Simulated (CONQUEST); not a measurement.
The system is BaVO3.

```
CELL_PARAMETERS angstrom
3.98249 0.00000 0.00000
0.00000 3.98249 0.00000
0.00000 0.00000 3.98249
ATOMIC_POSITIONS crystal
Ba 0.00000 0.00000 0.00000
V 0.50000 0.50000 0.50000
O 0.00000 0.50000 0.50000
O 0.50000 0.50000 0.00000
O 0.50000 0.00000 0.50000
```

The cell comes from a database or a generator and needn't be the stable form of this composition.

* Program: CONQUEST 1.3
* Task: single point
* Functional: PBE
* Potentials or basis: PseudoDojo NC PBE, DZP, grid cutoff 150 Ha
* k mesh: 7 × 7 × 7
* Occupations: fermi-dirac, width 0.05 eV
* Spin: collinear spin, ferromagnetic start
* Starting moments: [0.0, 2.0, 0.0, 0.0, 0.0] μB

On this cell: pressure -0.9 GPa; largest force zero by symmetry; net moment 0.87 μB per cell; site moments Ba -0.02; V +1.03; O -0.04 μB; band gap on the k mesh none (metal or under the smearing width).

The same run follows on a disturbed copy (atoms moved at random, drawn with an rms of 0.05 Å):

```
Ba V O
1.0
     3.98249    0.00000    0.00000
     0.00000    3.98249    0.00000
     0.00000    0.00000    3.98249
Ba V O
1 1 3
Direct
  0.01015 0.99685 0.00480
  0.50017 0.49699 0.49252
  0.99272 0.49226 0.49855
  0.48084 0.49350 0.00255
  0.49018 0.99526 0.49629
```

Task: What changes?

Result: The energy (extrapolated to zero smearing) moves by +8.0 meV/atom; pressure -0.4 GPa; largest force 0.576 eV/Å; net moment 0.88 μB per cell; site moments Ba -0.02; V +1.05; O -0.05, -0.04 μB; band gap on the k mesh none (metal or under the smearing width).

Forces on the atoms (eV/Å):
```
Ba  -0.513 -0.055 -0.257
V   -0.020 -0.075  0.083
O   -0.282  0.127  0.056
O    0.515  0.113 -0.021
O    0.275 -0.099  0.131
```

Stress tensor (GPa, compression positive):
```
-0.43  0.02 -0.02
 0.02 -0.54  0.02
-0.02  0.02 -0.17
```

Caveats: the basis of atomic orbitals isn't converged, which shifts pressures, moduli and gaps; semilocal functionals often make such compounds metallic where correlation or magnetic order opens a gap, which also shifts bond lengths.

Cost: of two timed runs behind this (PBE single point), the shorter needed 9.9 min of wall time and the longer 12 min, on one thread of Intel Xeon Platinum 8488C (Sapphire Rapids). Launch command: `OMP_NUM_THREADS=1 Conquest`. The hosts were shared, so the times are rough.
